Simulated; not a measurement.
Input file:

```yaml
crystal:
  lattice:
    - [-0.06809, 3.322281325, 3.322281325]
    - [3.254191325, 0.0, 3.254191325]
    - [3.254191325, 3.254191325, 0.0]
  atoms:
    - { symbol: Na, position: [0.29673198, 0.2344226733, 0.2344226733] }
    - { symbol: Na, position: [0.70326802, 0.7655773267, 0.7655773267] }
    - { symbol: Se, position: [0.0, 0.0, 0.0] }
basis:
  ecutwfc: 420
kpoints:
  mp_grid: { grid: [8, 8, 8] }
hamiltonian:
  xc: pbe
scf:
  occupations: { method: gaussian, width: 0.02 }
output:
  forces: true
  stress: true
  eigenvalues: true
```

It can be run as
```bash
dft run input.yaml --threads 1 --pin off --backend cpu --events-out ev --progress --plain --runs-dir out  # memory cap (--max-ram) not shown
```

Level of theory: DFT PBE, scalar-relativistic, plane waves, PAW.

Part of what the program printed, abridged:

```
Pseudopotentials: kind: paw
Pseudopotential: Na, paw, valence charge 9, recommended cutoff 420 eV (normal)
Pseudopotential: Se, paw, valence charge 16, recommended cutoff 420 eV (normal)
Functional definition: PBE
Crystal: 3 atoms, lattice volume = 71.085 Å³
Basis set: ecut = 420 eV, 1393 PW (Γ), exchange–correlation on 64×64×64 points (8 copies of the dense FFT grid, shifted against one another)
Bands: 21, of which v1, the nominal top of the filled ones, is band 17 counted from 1 (16 counted from 0)
Symmetry: 12 space group operations
Space group: R-3m (ITA 166), of the structure as read, at distance tolerance 4.1e-5 Å
k-points: 65 of 512
Initial density: superposition of atomic densities (neutral atoms: chi_scale 0, normalization atom), corrected by the library's trained network
Initial wavefunctions: pseudopotential atomic-orbital guess
Functional: x = pbe(κ = 0.804, μ = 0.21951497), c = pbe(β = 0.06672455)
SCF iter   1: F=—  HF=-8444.939901 eV  |F-HF|=—  |Δ(HF+E_count)|=         —  Δρ=4.06e-4  dr2=1.68e-4  ethr=1.77e-3  ⟨swp⟩=6.0  Hψ=5848  notcnv=0
SCF iter   2: F=—  HF=-8444.938727 eV  |F-HF|=—  |Δ(HF+E_count)|=   1.17e-3  Δρ=5.84e-4  dr2=5.87e-4  ethr=4.93e-7  ⟨swp⟩=3.0  Hψ=3227  notcnv=0
SCF iter   3: F=—  HF=-8444.938581 eV  |F-HF|=—  |Δ(HF+E_count)|=   1.46e-4  Δρ=2.62e-4  dr2=1.03e-4  ethr=4.93e-7  ⟨swp⟩=2.0  Hψ=1625  notcnv=0
SCF iter   4: F=—  HF=-8444.938583 eV  |F-HF|=—  |Δ(HF+E_count)|=   2.01e-6  Δρ=1.38e-4  dr2=1.87e-5  ethr=3.03e-7  ⟨swp⟩=2.0  Hψ=1625  notcnv=0
SCF iter   5: F=—  HF=-8444.938547 eV  |F-HF|=—  |Δ(HF+E_count)|=   3.64e-5  Δρ=5.56e-5  dr2=4.07e-6  ethr=5.49e-8  ⟨swp⟩=2.0  Hψ=1567  notcnv=0
SCF iter   6: F=—  HF=-8444.938545 eV  |F-HF|=—  |Δ(HF+E_count)|=   1.35e-6  Δρ=1.88e-5  dr2=5.11e-7  ethr=1.20e-8  ⟨swp⟩=2.0  Hψ=1623  notcnv=0
SCF iter   7: F=-8444.938545 eV  HF=-8444.938545 eV  |F-HF|=9.47e-9  |Δ(HF+E_count)|=   2.07e-7  Δρ=2.04e-6  dr2=6.37e-9  ethr=2.94e-10  ⟨swp⟩=2.3  Hψ=4410  notcnv=0
SCF 1 converged in 7 iterations: F = -8444.938545 eV  dr2 = 6.37e-9
SCF converged after 7 iterations
Free energy (F): -8444.938545 eV
Harris-Foulkes:  -8444.938545 eV  (|F-HF|=9.47e-9)
Internal energy: -8444.938545 eV  (E = F + TS)
E sigma→0 (E₀):  -8444.938545 eV
Fermi energy:    4.678144 eV
--- Per-component energies (eV) ---
  E_band       = -829.916039
  E_kinetic    = 363.689380
  E_local      = -5287.849874  (includes V_loc(G=0)·N_el)
  E_nonlocal   = -365.762202
  E_hartree    = 2260.363726
  E_xc         = -184.479631
  E_vxc        = -201.424252  (∫ρ·V_xc dr)
  E_paw        = -2436.993113  (= ΣΔE_a)
  E_vpaw       = 140.709044  (= ΣTr[D̂ρ^β])
  E_aug_tail   = -0.000645  (compensation charges beyond the density's cutoff)
  E_ewald      = -2793.906186
  E_smearing   =  0.000000  (= −TS)
--- Forces (eV/Å), atoms counted from 1 ---
  atom   1  Na     0.34601422    -0.34601422    -0.34601422
  atom   2  Na    -0.34601422     0.34601422     0.34601422
  atom   3  Se     0.00000000     0.00000000     0.00000000
--- Stress (GPa, compression-positive) ---
        3.998986      -0.624452      -0.624452
       -0.624452       3.998986       0.624452
       -0.624452       0.624452       3.998986
  P = ⅓ Tr σ = 3.9990 GPa (39.990 kbar)
--- Band table (eV; the first three rows and the last of 65) ---
  k-point 0: bands = ["-47.0264", "-47.0118", "-41.6394", "-41.6348", "-41.6348", "-41.6279", "-41.6279", "-18.9849", "-18.9849", "-18.9616", "-18.9208", "-18.9208", "-18.9137", "-7.2722", "3.2561", "3.5617", "3.5617", "5.7945", "10.6741", "10.9202", "10.9202"]
  k-point 1: bands = ["-47.0258", "-47.0123", "-41.6394", "-41.6348", "-41.6348", "-41.6279", "-41.6279", "-18.9844", "-18.9841", "-18.9618", "-18.9223", "-18.9219", "-18.9148", "-7.2349", "3.0282", "3.2947", "3.5288", "6.3564", "10.6839", "10.8486", "10.9753"]
  k-point 2: bands = ["-47.0243", "-47.0138", "-41.6394", "-41.6348", "-41.6348", "-41.6279", "-41.6279", "-18.9829", "-18.9821", "-18.9630", "-18.9256", "-18.9245", "-18.9171", "-7.1425", "2.3039", "3.2198", "3.4526", "7.2595", "10.3842", "10.7099", "10.7175"]
  k-point 64: bands = ["-47.0240", "-47.0141", "-41.6393", "-41.6348", "-41.6348", "-41.6279", "-41.6279", "-18.9753", "-18.9753", "-18.9459", "-18.9443", "-18.9322", "-18.9322", "-7.0104", "1.3997", "3.4203", "3.4203", "8.0271", "10.0247", "10.4217", "10.4217"]
```

Self-consistency was reached.

The PBE single point behind this (3 atoms in its input) needed 2.6 s on one thread (processor not recorded). The program was a development build.
